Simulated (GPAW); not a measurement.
Write an ASE script for GPAW 26.7.0 that does the following.

```
Task                : band structure
Functional          : PBEsol
Potentials or basis : PAW data sets generated in the run's folder for this functional
Cutoff              : 800 eV
Basis               : pw
k mesh              : 8 × 8 × 6
Occupations         : fermi-dirac, width 0.05 eV
Spin                : collinear spin, ferromagnetic start
Starting moments    : [3.0, 0.0, 0.0] μB
Hubbard terms       : Cr d U = 6 eV
Maxiter             : 150
Band path           : GMKGALHA,LM,KH
Band points         : 60
```

Crystal: CrB2.

```
Cr B
1.0
     2.97000    0.00000    0.00000
    -1.48500    2.57210    0.00000
     0.00000    0.00000    3.07000
Cr B
1 2
Cartesian
  0.0000 0.0000 0.0000
  1.4850 0.8574 1.5350
  0.0000 1.7147 1.5350
```

One way to write it, as run:

run.py

```python
from ase import Atoms
from ase.dft.bandgap import bandgap
from ase.io import write
from ase.units import GPa
from gpaw import GPAW, PW, setup_paths

setup_paths.insert(0, '.')

atoms = Atoms(['Cr', 'B', 'B'],
              cell=[[2.97, 0.0, 0.0],
                    [-1.485, 2.5720954492, 0.0],
                    [0.0, 0.0, 3.07]],
              scaled_positions=[[0.0, 0.0, 0.0],
                                [0.6666666667, 0.3333333333, 0.5],
                                [0.3333333333, 0.6666666667, 0.5]],
              pbc=True)
atoms.set_initial_magnetic_moments([3.0, 0.0, 0.0])

calc = GPAW(mode=PW(800),
            xc='PBEsol',
            kpts={'size': (8, 8, 6), 'gamma': True},
            occupations={'name': 'fermi-dirac', 'width': 0.05},
            setups={'Cr': ':d,6.0'},
            nbands=16,
            convergence={'density': 1e-05, 'energy': 1e-05},
            maxiter=150,
            txt='gpaw.txt')
atoms.calc = calc
energy = atoms.get_potential_energy()
forces = atoms.get_forces()
stress = atoms.get_stress()
calc.write('gs.gpw')
write('result.traj', atoms)
print(f'Energy: {energy:.6f} eV')
print('Forces (eV/A):')
print(forces.round(4))
print('Stress (GPa):', (stress / GPa).round(3))
print('Moments:', calc.get_magnetic_moments().round(3))
print('Fermi level:', round(calc.get_fermi_level(), 4), 'eV')
print(f'Gap: {bandgap(calc)[0]:.4f} eV, direct: {bandgap(calc, direct=True)[0]:.4f} eV')

path = atoms.cell.bandpath('GMKGALHA,LM,KH', npoints=60, eps=1e-4)
bs_calc = calc.fixed_density(kpts=path, symmetry='off', nbands=25,
                             convergence={'bands': 'CBM+6.0', 'eigenstates': 1e-6}, txt='bands.txt')
bs = bs_calc.band_structure()
bs.write('bs.json')
print(f'Gap on the path: {bandgap(bs_calc)[0]:.4f} eV')
```

Potentials or basis: PAW data sets generated in the run's folder for this functional, pw.

Run with:

```bash
$ gpaw-setup -f PBEsol B Cr
$ OMP_NUM_THREADS=1 python run.py
```

It gave:

* Pressure: 28.0 GPa
* Band gap along the path: none (metal or under the smearing width)
* Net moment: 2.96 μB per cell
* Site moments: Cr +3.19; B -0.07 μB

Caveat: the pressure on the cell as given is tens of GPa; a cell with one magnetic atom can't hold antiferromagnetic order, which such compounds often take; the U is typed as a test and isn't derived for this compound.

Wall time 69 s on 1 thread of Arm Neoverse V1, with other jobs on the host, peak memory 0.28 GiB.
